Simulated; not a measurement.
## Does InGaP2 in P-4m2 form from GaP and InP?

Plane-wave DFT with scalar-relativistic PAW potentials, cutoff 420 eV, Γ-centred meshes chosen by cell and gap, Gaussian smearing with energies taken to zero width. Every cell was relaxed (cell and atoms) in a run of its own, within the symmetry of its start. Functional: PBEsol.

The ternary relaxed to P-4m2, 4 atoms in the computed cell, a = 3.989 Å, c = 5.691 Å; sites (symmetry × multiplicity) In -4m2 × 1, Ga -4m2 × 1, P 2mm. × 2.

Total energies hold large constants for each element; a whole number of eV per atom of each element is taken off below, which cancels in a balanced reaction.

| compound | lowest structure computed | structures tried | V (Å³/atom) | gap on mesh (eV) | E (eV per formula unit, common shift removed) |
| --- | --- | --- | --- | --- | --- |
| InGaP2 | P-4m2 | 2 | 22.64 | 0.90 | -1.8266 |
| GaP | F-43m | 3 | 20.10 | 1.47 | -1.0570 |
| InP | F-43m | 3 | 25.39 | 0.57 | -0.8670 |

Question: Balance the reaction and work out its energy at 0 K.

Answer: The balance is GaP + InP → InGaP2. ΔE = 0.097 eV per formula unit, 24 meV/atom, and the volume changes by -0.4 %. This form of the ternary lies above these binaries, so at 0 K it is at best metastable, by at least this much: a few tens of meV per atom are within reach of entropy at synthesis temperatures (k_BT is 86 meV at 1000 K), though mixing entropy favours a disordered solid solution, not this ordered cell. A lower form of a binary that wasn't tried would raise the value, and a lower form of the ternary would lower it.

Run times: 3 timed runs behind this (PBEsol cell relaxation; inputs of 2 to 4 atoms) took 4.8 to 70 s of wall time each, on 1 to 4 threads of Arm Neoverse V1 or Intel Xeon Platinum 8259CL (Skylake/Cascade Lake). Launch command of the longest: `dft run input.yaml --threads 1 --pin off --max-ram 2560MiB --backend cpu --events-out ev --progress --plain --runs-dir out`. The hosts were shared with other jobs. The program was a development build.
